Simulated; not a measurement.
**CsCl (Pm-3m), elastic constants by finite strains: input and output**

Computed with r²SCAN, all-electron LAPW, scalar-relativistic; not a measurement.

The cell comes from a PAW relaxation under the same functional.

Launched as:

```sh
dft run input.yaml --threads 1 --pin off --max-ram 2560MiB --backend cpu --events-out ev --progress --plain --runs-dir out
```

input.yaml:

```yaml
crystal:
  lattice:
    - [4.1401753716, 0.0, 0.0]
    - [0.0, 4.1401753716, 0.0]
    - [0.0, 0.0, 4.1401753716]
  atoms:
    - { symbol: Cs, position: [0.0, 0.0, 0.0] }
    - { symbol: Cl, position: [0.5, 0.5, 0.5] }
kpoints:
  mp_grid: { grid: [6, 6, 6] }
scf:
  occupations: { method: fixed }
hamiltonian:
  xc: r2scan
  pseudopotentials: { kind: all_electron, lapw: { basis_error: 0.001 } }
elastic:
  mode: relaxed_ion
  stencil: four_point
  amplitude: 0.005
```

Output (shortened where marked):

```
Warning: RAYON_NUM_THREADS=1 ignored (pool sized by the plan → 1); use --threads N
LAPW: plane waves up to 5.557 Å⁻¹, error target 1.0e-3 eV per atom; small_component_spin mean_spin; Cl in spheres of 1.700 Å, 13 of its electrons in bands, Dirac shells []; Cs in spheres of 1.778 Å, 27 of its electrons in bands, ...
Engine: dft, aarch64-unknown-linux-gnu
Pseudopotentials: kind: all_electron
Pseudopotential: Cs, LAPW, valence charge 27, lapw/all_electron/scalar/gaussian/Cs, Koelling and Harmon's equation, gaussian nucleus
Pseudopotential: Cl, LAPW, valence charge 13, lapw/all_electron/scalar/gaussian/Cl, Koelling and Harmon's equation, gaussian nucleus
Functional definition: r2SCAN
  parameter k0 = 0.174
  parameter k1 = 0.065
  parameter a1 = 4.9479
  exchange = r2scan_x(k0 = k0, k1 = k1, a1 = a1)
  correlation = r2scan_c
davidson cushion auto → on  (no smearing: the cushion is to keep the highest requested band from converging to the state above it; pin scf.eigensolver.cushion to override)
Crystal: 2 atoms, lattice volume = 70.967 Å³
Basis set: ecut = 117.66554224254807 eV, 203 PW (Γ), exchange–correlation at level 3
Bands: 24, of which v1, the nominal top of the filled ones, is band 20 counted from 1 (19 counted from 0)
Symmetry: 48 space group operations
Space group: Pm-3m (ITA 221), of the structure as read, at distance tolerance 4.1e-5 Å
k-points: 20 of 216
Non-local potential: Cs, projectors of the file, none
Non-local potential: Cl, projectors of the file, none
Initial density: superposition of atomic densities (chi_scale 0.1, normalization cell, long waves kept (reshape's long-wave potential 0.00 eV rms))
Initial wavefunctions: plane waves of lowest kinetic energy (no species holds an atomic orbital)
Functional: x = r2scan, c = r2scan; τ floored in thin density (d = 2e-4 eV/Å³)
iter 1 solved again at ethr=1.24e-3 eV; its pass at ethr=1.00e-1 eV (dr2=4.95e-1 eV) is discarded
[... 174 lines left out ...]
  C = ∂σ_k/∂η_j (tension-positive GPa; Voigt order 11 22 33 23 13 12):
        37.062      8.944      8.944     -0.000     -0.000     -0.000
         8.944     37.062      8.944     -0.000     -0.000     -0.000
         8.944      8.944     37.062     -0.000     -0.000     -0.000
         0.000      0.000     -0.000      9.057      0.000     -0.000
         0.000      0.000     -0.000     -0.000      9.057      0.000
         0.000     -0.000      0.000      0.000      0.000      9.057
  reference stress σ⁰ (GPa):     -0.003     -0.003     -0.003      0.000      0.000      0.000
  no Pulay correction (none for the plane-wave cutoff is built on LAPW): the batch's stresses and constants are at fixed plane waves
  C* (energy form; C + prestress term) asymmetry max|C*_kj − C*_jk| = 3.553e-15 GPa — a small one proves nothing (zero by symmetry where the batch's group is 432, −43m or m−3m); a large one is finite-difference/SCF noise where ...
  moduli (Voigt/Reuss/Hill, GPa): K = 18.32/18.32/18.32   G = 11.06/10.56/10.81   E = 27.10   ν = 0.253
  mechanically stable: yes (min eigenvalue of sym C = 9.06 GPa)
  where every solve meets its electron count the energy-path curvature estimates C_jj along a normal strain and C_jj − ¼(σ⁰_aa + σ⁰_bb) along a shear (ab), closely only under elastic.basis: deformed
  strain η (Voigt 11):  stress-route row diagonal C_11 = 37.06 GPa, energy-path curvature d²(F+E_count)/dδ²/Ω₀ = 37.06 GPa
    cells at ±δ against ±2δ: C11 37.07 and 37.09 GPa, apart by 0.06 % of the column's largest entry
         δ    σ_11 (GPa)             F (eV)   n_scf  n_hpsi   n_pw
    -1.000e-2      -0.3828     -224480.0512802       9   37774    216   relax 0 steps, max|allowed force component| 1.97e-31 eV/Å
    -5.000e-3      -0.1906     -224480.0519138       8   35165    216   relax 0 steps, max|allowed force component| 4.44e-31 eV/Å
     5.000e-3       0.1801     -224480.0519298       8   34731    216   relax 0 steps, max|allowed force component| 9.86e-32 eV/Å
     1.000e-2       0.3591     -224480.0513315      10   40952    216   relax 0 steps, max|allowed force component| 3.39e-32 eV/Å
  strain η (Voigt 23):  stress-route row diagonal C_44 = 9.06 GPa, energy-path curvature d²(F+E_count)/dδ²/Ω₀ = 9.06 GPa
    cells at ±δ against ±2δ: C44 9.06 and 9.06 GPa, apart by 0.03 % of the column's largest entry
         δ    σ_23 (GPa)             F (eV)   n_scf  n_hpsi   n_pw
    -1.000e-2      -0.0906     -224480.0519264       9   49771    216   relax 0 steps, max|allowed force component| 6.72e-31 eV/Å
    -5.000e-3      -0.0453     -224480.0520769       9   50494    216   relax 0 steps, max|allowed force component| 1.97e-31 eV/Å
     5.000e-3       0.0453     -224480.0520769       8   46102    216   relax 0 steps, max|allowed force component| 5.92e-31 eV/Å
     1.000e-2       0.0906     -224480.0519264       9   49611    216   relax 0 steps, max|allowed force component| 2.27e-30 eV/Å
```

The run converged.

### Elastic constants

Elastic constants of a crystal by Kohn-Sham DFT: slopes of the stress over finite engineering strains of the given cell, Voigt indices, Cartesian axes as in the input.

```json
{"Pressure at rest": "0.003 GPa", "Least elastic eigenvalue": "9.06 GPa", "Elastically stable": "yes"}
```

```csv
index,elastic (GPa)
11,37.06
12,8.94
44,9.06
```

**Elastic moduli**

Hill averages of a grain aggregate, Debye temperature from the mean sound speed over directions.

- Bulk modulus: 18.32 GPa
- Shear modulus: 10.81 GPa
- Young modulus: 27.1 GPa
- Poisson ratio: 0.2534
- Bulk over shear modulus: 1.695
- Elastic anisotropy index: 0.2358
- Least young modulus: 23.33 GPa
- Largest young modulus: 33.58 GPa
- Longitudinal sound speed: 2882 m/s
- Transverse sound speed: 1656 m/s
- Elastic debye temperature: 165.9 K
- Linear compressibility (x, y, z): 18.2, 18.2, 18.2 1/TPa
- Zener ratio: 0.6442
- Cauchy pressure: -0.11 GPa

Strained cells:

Stress of each strained cell less that at rest, tension positive.

```
strain component  strain  stress xx (GPa)  stress yy (GPa)  stress zz (GPa)  stress yz (GPa)  stress xz (GPa)  stress xy (GPa)  relaxation steps
              xx   -0.01          -0.3797          -0.0935          -0.0935                0                0                0                 0
              xx  -0.005          -0.1875          -0.0457          -0.0457                0                0                0                 0
              xx   0.005           0.1832           0.0437           0.0437                0                0                0                 0
              xx    0.01           0.3622           0.0855           0.0855                0                0                0                 0
              yz   -0.01          -0.0035          -0.0029          -0.0029          -0.0906                0                0                 0
              yz  -0.005          -0.0009          -0.0007          -0.0007          -0.0453                0                0                 0
              yz   0.005          -0.0009          -0.0007          -0.0007           0.0453                0                0                 0
              yz    0.01          -0.0035          -0.0029          -0.0029           0.0906                0                0                 0
```

Time and hardware: 67 s on 1 thread of Arm Neoverse V2, on a shared host, peak memory 0.39 GiB.
